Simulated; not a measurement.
Working through a charge-density difference against the sublattices of CaIn₂, space group P6_3/mmc

With the Python package of the program (0.2.0).

Interactive session:
```pycon
>>> import dft as az
>>> import numpy as np
>>> SETTINGS = {
...     "xc": "lda",
...     "smearing_width": 0.15,
...     "scf_tol": 1e-09,
...     "ecut": 460,
...     "mesh": (6, 6, 3),
... }
>>> vectors0 = np.array([
...     [4.90335, 0.0, 0.0],
...     [-2.451675, 4.246426, 0.0],
...     [0.0, 0.0, 7.811426],
... ])
>>> sites = [
...     ("Ca", (0.0, 0.0, 0.75)),
...     ("Ca", (0.0, 0.0, 0.25)),
...     ("In", (1 / 3, 2 / 3, 0.950513)),
...     ("In", (2 / 3, 1 / 3, 0.450513)),
...     ("In", (1 / 3, 2 / 3, 0.549487)),
...     ("In", (2 / 3, 1 / 3, 0.049487)),
... ]
>>> def build(cell):
...     crystal = az.Crystal(lattice=az.Lattice.of(cell))
...     for symbol, position in sites:
...         crystal = crystal.atom(symbol, position)
...     return crystal
...
>>> def solve(crystal):
...     return (
...         crystal.calculation()
...         .functional(SETTINGS["xc"])
...         .occupations(az.OccupationsMethod.COLD, width=SETTINGS["smearing_width"])
...         .scf(tolerance=SETTINGS["scf_tol"])
...         .basis(SETTINGS["ecut"], grid_basis="typed")
...         .kpoints(*SETTINGS["mesh"])
...         .density()
...         .run(threads=1)
...     )
...
>>> whole = solve(build(vectors0))
>>> difference = whole.density().channels[0].density_e_per_ang3.copy()
>>> binding = whole.report["free_energy_ev"]
>>> for element in ["Ca", "In"]:
...     part = az.Crystal(lattice=az.Lattice.of(vectors0))
...     for symbol, position in sites:
...         if symbol == element:
...             part = part.atom(symbol, position)
...     alone = solve(part)
...     difference -= alone.density().channels[0].density_e_per_ang3
...     binding -= alone.report["free_energy_ev"]
...     print(f"{element} sublattice: {alone.report['n_electrons']:g} electrons, {alone.report['n_iterations']} iterations")
...
Ca sublattice: 20 electrons, 8 iterations
In sublattice: 52 electrons, 7 iterations
>>> voxel = abs(np.linalg.det(vectors0)) / difference.size
>>> print(f"energy of the crystal less its unpolarised sublattices: {binding / len(sites):.4f} eV/atom")
energy of the crystal less its unpolarised sublattices: -1.1693 eV/atom
>>> print(f"net charge of the difference {difference.sum() * voxel:.5f} e, charge rearranged {0.5 * np.abs(difference).sum() * voxel:.3f} e")
net charge of the difference 0.00000 e, charge rearranged 0.687 e
>>> print(f"extremes {difference.min():.4f} and {difference.max():.4f} e/A^3")
extremes -0.0354 and 0.0308 e/A^3
>>> for (symbol, position) in sites:
...     index = tuple(int(round(p * n)) % n for p, n in zip(position, difference.shape))
...     print(f"  change of the pseudo-density at the grid point nearest {symbol}: {difference[index]:+.4f} e/A^3")
...
  change of the pseudo-density at the grid point nearest Ca: -0.0289 e/A^3
  change of the pseudo-density at the grid point nearest Ca: -0.0289 e/A^3
  change of the pseudo-density at the grid point nearest In: +0.0299 e/A^3
  change of the pseudo-density at the grid point nearest In: +0.0299 e/A^3
  change of the pseudo-density at the grid point nearest In: +0.0299 e/A^3
  change of the pseudo-density at the grid point nearest In: +0.0299 e/A^3
```

What to keep in mind:
- The mesh is modest for a metal, so energies can be off by several to tens of meV an atom and pressures by half a GPa or more; differences at equal mesh fare better.
- The fields are valence quantities on the plane-wave grid; their values near the nuclei depend on the potentials.
- This cell is a computed structure, which may not be the phase found in nature.
- Charge moved counts every rearrangement, bonding and polarisation too, and is no transfer between atoms; the bare sublattices are artificial references. Values near the nuclei depend on the potentials.
- Run time: 3.4 s on 1 thread of AMD EPYC 9R45 96-Core Processor (Zen 5), on a shared host, peak memory 0.5 GiB.
